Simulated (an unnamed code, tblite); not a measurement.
# TlF with GFN1-xTB from a Python script

These are simulated results from tblite 0.8.0, not measurements. The cell began as a measured structure and was relaxed with r2SCAN+rVV10 in plane waves (unnamed code). All runs are without spin polarisation.

The symmetry is Fm-3m (No. 225, cubic); a = 5.513 Å in the conventional setting, 20.94 Å³ an atom. Tl has 6 F at 2.76 Å; F has 6 Tl at 2.76 Å.

tblite solves periodic systems at the zone centre alone, so the script builds a cluster of 2×2×2 conventional cells (64 atoms), which folds in a coarse mesh of k points.

Input script:

```python
import json
from ase import Atoms
from ase.build import make_supercell
from ase.units import Bohr, GPa, Hartree
from tblite.interface import Calculator

atoms = Atoms(['Tl', 'F'],
              cell=[[-1.948716, 1.948716, 2.757082], [1.948716, -1.948716, 2.757082], [1.948716, 1.948716, -2.757082]],
              scaled_positions=[[0.0, 0.0, 0.0], [0.5, 0.5, -0.0]],
              pbc=True)
cluster = make_supercell(atoms, [[-2, 2, 0], [2, 2, 4], [2, 2, 0]])
calc = Calculator('GFN1-xTB', cluster.numbers, cluster.positions / Bohr, lattice=cluster.cell[:] / Bohr, periodic=cluster.pbc)
calc.set('temperature', 0.02 / Hartree)
calc.set('max-iter', 150)
res = calc.singlepoint()
levels = res.get('orbital-energies') * Hartree
nv = round(res.get('orbital-occupations').sum() / 2)
cells = len(cluster) // len(atoms)
out = {'energy_per_cell': res.get('energy') * Hartree / cells, 'homo': levels[nv - 1], 'lumo': levels[nv],
       'stress': (-res.get('virial') * Hartree / cluster.get_volume() / GPa).tolist(), 'charges': res.get('charges')[:len(atoms)].tolist(), 'electrons': 2 * nv / cells}
json.dump(out, open('results.json', 'w'))
for key, value in out.items():
    print(key, value)
```

Command: `python run.py`.

Output:

```
------------------------------------------------------------
  cycle        total energy    energy error   density error
------------------------------------------------------------
      1     -195.4590802828  -1.9520084E+02   5.8109171E-01
      2     -153.7505016071   4.1708579E+01   9.5673656E-01
      3     -201.0758341994  -4.7325333E+01   3.4922541E-01
      4     -205.6060270469  -4.5301928E+00   4.8101992E-02
      5     -205.5933308379   1.2696209E-02   4.9824427E-02
      6     -205.6109295151  -1.7598677E-02   3.0200306E-02
      7     -205.6563904036  -4.5460888E-02   2.1864627E-03
      8     -205.6565756663  -1.8526272E-04   2.2354698E-04
      9     -205.6565779256  -2.2593163E-06   1.5244898E-05
     10     -205.6565779291  -3.4889354E-09   4.0092689E-06
------------------------------------------------------------

energy_per_cell -174.88126657745846
homo -14.573641774443926
lumo -12.854397285981632
stress [[-1.4677765649251833, 1.2000441834955307e-16, -3.1950415558901416e-15], [1.1481552661280034e-16, -1.467776564925177, 3.951476106853824e-15], [-3.1936619270274352e-15, 3.948139140692175e-15, -1.5011398530321642]]
charges [0.3548325849641353, -0.3547883539405481]
electrons 10.0
```

The cycle table is in hartree for the whole cluster, and the lines after it are in eV (the energy for one cell). The printed stress is in GPa and positive in compression, and the pressure is its mean diagonal.

GFN1-xTB gives a gap of 1.72 eV. On the same cell, plane-wave PBE (unnamed code, 10×10×10 k points and the special points) gives a gap of 1.94 eV and r2SCAN a gap of 2.27 eV; on shared hosts these took about 4 and 8.3 core-seconds on the 2-atom cell. Spin-orbit coupling, left out in all these runs, can cut or reorder the gap by tenths of an eV, up to about 1 eV with Pb or Bi. xTB was fitted to molecules, so gaps, charges and pressures of solids can be far off, and the gap also depends on the size of the cluster.

The same script was run on cells scaled at fixed shape and fractional coordinates:

| volume (Å³/atom) | energy (meV/atom) | pressure (GPa, positive in compression) | gap (eV) |
| --- | --- | --- | --- |
| 18.43 | 49.8 | 8.89 | 1.79 |
| 19.68 | 4.6 | 2.88 | 1.77 |
| 20.94 | 0.0 | -1.48 | 1.72 |
| 22.20 | 23.1 | -3.72 | 1.65 |
| 23.45 | 54.4 | -6.04 | 1.57 |

The pressure crosses zero near 20.5 Å³/atom, but the curve is too rough for a fit.

xTB was fitted mostly to molecules, and a small cluster samples few k points, so gaps, pressures and kinks along a curve can be far from a solid's.

Spin-orbit coupling is left out; in compounds of Pb, Bi, Tl or Hg it can lower a gap by up to about 1 eV, split its edges or invert the bands.
